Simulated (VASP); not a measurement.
**EuZn: single point with LDA**

The system is EuZn.

```
Eu Zn
1.0
     3.80800    0.00000    0.00000
     0.00000    3.80800    0.00000
     0.00000    0.00000    3.80800
Eu Zn
1 1
Direct
  0.00000 0.00000 0.00000
  0.50000 0.50000 0.50000
```

```yaml
Program: VASP 6.6.1
Task: single point
Functional: LDA
Potentials_or_basis: VASP PAW PBE potentials, release 64 (Eu, Zn)
Cutoff: 520 eV
k_mesh: 8 × 8 × 8
Occupations: fermi-dirac, width 0.05 eV
Spin: collinear spin, typed start
Starting_moments: "[7.0, 0.0] μB"
Dipole_correction: no
Further_INCAR_settings: ALGO = Fast; EDIFF = 1e-06; NBANDS = 26
```

| Property | Result |
| --- | --- |
| Pressure | -5.9 GPa |
| Band gap on the k mesh | none (metal or under the smearing width) |
| Net moment | 7.04 μB per cell |
| Site moments | Eu +6.59; Zn +0.02 μB |
| Valence electrons inside the program's atomic spheres | Eu 14.66; Zn 10.72 |

Levels at points of the mesh, in eV from the Fermi level:
Spin up:
```
           k point  band 15  band 16  band 17  band 18  band 19  band 20  band 21  band 22
(0.00, 0.00, 0.00)    -0.36    -0.36    -0.30     0.28     0.28     4.38     4.38     4.38
(0.50, 0.00, 0.00)    -0.34    -0.32    -0.26    -0.26     0.78     1.57     1.62     4.72
(0.50, 0.50, 0.00)    -0.37    -0.26    -0.25     0.33     0.40     0.40     3.00     3.00
(0.50, 0.50, 0.50)    -0.37    -0.37    -0.28    -0.28    -0.28     0.21     5.22     5.22
```
Spin down:
```tsv
k point	band 9	band 10	band 11	band 12	band 13	band 14
(0.00, 0.00, 0.00)	-6.96	-6.10	0.93	0.93	3.39	3.39
(0.50, 0.00, 0.00)	-6.94	-3.59	-2.49	1.53	2.15	2.15
(0.50, 0.50, 0.00)	-6.87	-3.62	0.47	0.47	0.96	3.65
(0.50, 0.50, 0.50)	-6.87	-1.30	-1.09	-1.09	-1.09	3.86
```

Run time: 3.4 min on 1 thread of Intel(R) Xeon(R) Platinum 8488C (Sapphire Rapids), on a shared host, peak memory 0.21 GiB.

Caveat: the PAW data sets were made with another functional, which shifts forces and pressure a little; spin-orbit coupling is left out, which moves the levels of the heavy elements; without U or exact exchange the f levels are misplaced, which can close gaps and shift moments and volumes. The state reached can hang on the start; a lower one may exist.
